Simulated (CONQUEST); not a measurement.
Ti:

```
Ti
1.0
     2.95000    0.00000    0.00000
     0.00000    4.68000    0.00000
     0.00000    0.00000    5.10955
Ti
4
Direct
  0.00000 0.75000 0.33333
  0.50000 0.75000 0.83333
  0.00000 0.25000 0.66667
  0.50000 0.25000 0.16667
```

| Property | Result |
| --- | --- |
| Program | CONQUEST 1.3 |
| Task | single point |
| Functional | PBEsol |
| Potentials or basis | PseudoDojo NC PBEsol, DZP, grid cutoff 150 Ha |
| k mesh | 9 × 6 × 5 |
| Occupations | fermi-dirac, width 0.05 eV |
| Spin | no spin polarisation |

On this cell: pressure -4.4 GPa; largest force 0.004 eV/Å; band gap on the k mesh none (metal or under the smearing width).

The same run follows on a disturbed copy (atoms moved at random, drawn with an rms of 0.05 Å):

```
Ti
1.0
     2.95000    0.00000    0.00000
     0.00000    4.68000    0.00000
     0.00000    0.00000    5.10955
Ti
4
Direct
  0.48380 0.74849 0.84308
  0.98380 0.74849 0.34308
  0.00392 0.24873 0.66899
  0.50392 0.24873 0.16899
```

**Question.** What does the disturbed cell give?

**Answer.** The energy (extrapolated to zero smearing) moves by +2.1 meV/atom; pressure -4.4 GPa; largest force 0.108 eV/Å; band gap on the k mesh none (metal or under the smearing width).

Forces in eV/Å, atoms in the order of the input:
```
Ti   0.084  0.011 -0.066
Ti   0.084  0.011 -0.066
Ti  -0.083 -0.011  0.065
Ti  -0.083 -0.011  0.065
```

Stress tensor (GPa, compression positive):
```
-4.94  0.01  0.70
 0.01 -4.36  0.03
 0.70  0.03 -3.97
```

Caveats: the box holds several primitive cells, so bands are folded and the points are those of the box's own zone; the basis of atomic orbitals isn't converged, which shifts pressures, moduli and gaps.

Timing: of two timed runs behind this (PBEsol single point), the shorter needed 3.8 min of wall time and the longer 4.2 min, on one thread of Intel Xeon Platinum 8259CL (Skylake/Cascade Lake). Launch command: `OMP_NUM_THREADS=1 Conquest`. The hosts were shared with other jobs, which can slow a run.
